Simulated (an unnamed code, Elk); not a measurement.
# Do Elk and the unnamed code agree on ZnS (F-43m)?

```xyz
2
Lattice="0.0000 2.7020 2.7020 2.7020 0.0000 2.7020 2.7020 2.7020 0.0000" Properties=species:S:1:pos:R:3 pbc="T T T"
Zn    4.0530    4.0530    4.0530
S     0.0000    0.0000    0.0000
```

Cell and positions are as listed in the database, not relaxed. Both programs use PBEsol, scalar-relativistic bands, a 8×8×8 mesh for the density and a 16×16×16 mesh for the levels. Elk 11.2.3 with local patches: APW+lo, RKmax 7.5, extra and conduction local orbitals on the fine mesh. The unnamed code: LAPW with a basis error target of 1 meV/atom.

Task: Elk gives a gap of 1.967 eV and a least direct gap of 1.967 eV on the mesh. What does the unnamed code give?

Result: 1.976 and 1.976 eV: differences of 9 and 9 meV.

Task: How do the interband spectra along x compare, as means of ε₂ over windows of 3 eV (independent particles; Gaussian lines of σ = 0.15 eV in the unnamed code, Lorentzian lines of half width 0.19 eV in Elk)?

Result: 

```csv
window (eV),Elk,unnamed code,unnamed code/Elk
3 to 6,5.94,6.32,1.06
6 to 9,7.35,7.69,1.05
9 to 12,2.39,2.28,0.95
12 to 15,1.02,0.98,0.96
15 to 18,0.48,0.45,0.93
18 to 21,0.38,0.37,0.97
21 to 24,0.23,0.22,0.95
24 to 27,0.16,0.15,0.95
```

Lorentzian tails move some weight between windows, most of all next to a gap or a strong peak.

Task: How do the band masses at Γ compare (mₑ, negative for holes; Cartesian directions; Elk from fits to levels on short lines; the unnamed code from band slopes)?

Result: 

| side | direction | branch from the edge | Elk | unnamed code |
| --- | --- | --- | --- | --- |
| conduction | 100 | 1 | 0.161 | 0.162 |
| conduction | 110 | 1 | 0.161 | 0.162 |
| conduction | 111 | 1 | 0.161 | 0.162 |

Further branches (9) aren't compared: Elk's levels there step or bend so that two fits differ by over 2.5 %, or its lines don't pass them; those are likely the poorer matches.

Limits of these numbers: semilocal gaps are low, and what follows the gap (onsets, screening, light masses) shifts with it; filled d bands lie too high at this level, so their transitions start too early; an audit marked the listed cell as up to 0.3 per cent off later refinements; without spin-orbit coupling, bands that meet at the valence top are not the light and heavy holes of experiment.

Time and hardware (inputs of 2 atoms): wall time, on one thread of Arm Neoverse N1 or Arm Neoverse V1: PBEsol band structure in the unnamed code, 2.3 min. The times give a sense of scale. The hosts were shared, and the unnamed code was a development build.
